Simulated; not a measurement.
Relaxed bulk HfS₂:

```cif
data_structure
_symmetry_space_group_name_H-M 'P-3m1'
_symmetry_Int_Tables_number 164
_cell_length_a 3.5923
_cell_length_b 3.5923
_cell_length_c 5.9463
_cell_angle_alpha 90.000
_cell_angle_beta 90.000
_cell_angle_gamma 120.000
_cell_volume 66.45
loop_
_atom_site_label
_atom_site_type_symbol
_atom_site_symmetry_multiplicity
_atom_site_Wyckoff_symbol
_atom_site_fract_x
_atom_site_fract_y
_atom_site_fract_z
_atom_site_occupancy
Hf1 Hf 1 a 0.00000 0.00000 0.00000 1
S1 S 2 d 0.66667 0.33333 0.75620 1
```

Miller indices refer to the conventional cell of P-3m1 (No. 164), a = 3.592 Å, b = 3.592 Å, c = 5.946 Å, α = 90.00°, β = 90.00°, γ = 120.00°. The bulk's gap is 0.93 eV.

The (001) slab of 4 planes, 5.9 Å thick with 15 Å of vacuum as cut; outer planes Hf (top) and Hf (bottom).

These are results of an electronic-structure code, DFT PBEsol, scalar-relativistic, plane waves, PAW, not measurements. Plane waves to 420 eV, a k mesh through Γ of 9×9×1 on the computed 4-atom cell and Gaussian smearing (0.05 eV); no spin polarisation. The cell repeats along c with a dipole correction in the vacuum.

The slab isn't stoichiometric (HfS), so its surface energy depends on the chemical potentials; it is given with the excess atoms taken from the element's standard state, a limit at which the compound may itself be unstable, so the figure can be too low. The slab's middle planes relax by over 3 % too, so it holds no bulk-like region.

Results for the relaxed slab:

```json
{"Surface energy with the excess atoms taken from the elements": "2.63 J/m²", "Gap of the slab on the mesh": "0.38 eV"}
```

Relaxation lowers the energy by 0.262 J/m² a face; the largest move is 0.186 Å.

```json
{"plane (bottom to top)": "1", "atoms": "Hf", "spacing to next, bulk (Å)": "1.450", "relaxed (Å)": "1.206", "change (%)": "-16.8"}
{"plane (bottom to top)": "2", "atoms": "S", "spacing to next, bulk (Å)": "3.047", "relaxed (Å)": "3.161", "change (%)": "+3.8"}
{"plane (bottom to top)": "3", "atoms": "S", "spacing to next, bulk (Å)": "1.450", "relaxed (Å)": "1.206", "change (%)": "-16.8"}
{"plane (bottom to top)": "4", "atoms": "Hf", "spacing to next, bulk (Å)": "", "relaxed (Å)": "", "change (%)": ""}
```

Spin-orbit coupling is left out, which matters for the bands of heavy elements. An odd mesh misses points on the zone edge, so a gap read on it can be too wide. Each cell of HfS2 holds layers, and where no dispersion correction was added their binding is poorly described. Gaps are read on the k points sampled, so a band crossing between them can be missed.

Time and hardware: 5 of the runs behind this (inputs of 2 to 32 atoms) took 4.3 to 65 s of wall time each (median 17 s), on 1 to 8 threads of Arm Neoverse V2 (where recorded). Among them: PBEsol single point (4 atoms), 14 s on one thread; PBEsol relaxation (4 atoms), 53 s on one thread; PBEsol cell relaxation (3 atoms), 65 s on one thread. Launch command of the longest: `dft run input.yaml --threads 1 --pin off --max-ram 4096MiB --backend cpu --events-out ev --progress --plain --runs-dir out`. Each time covers all that its run computed. Some hosts were shared, and the program was a development build.
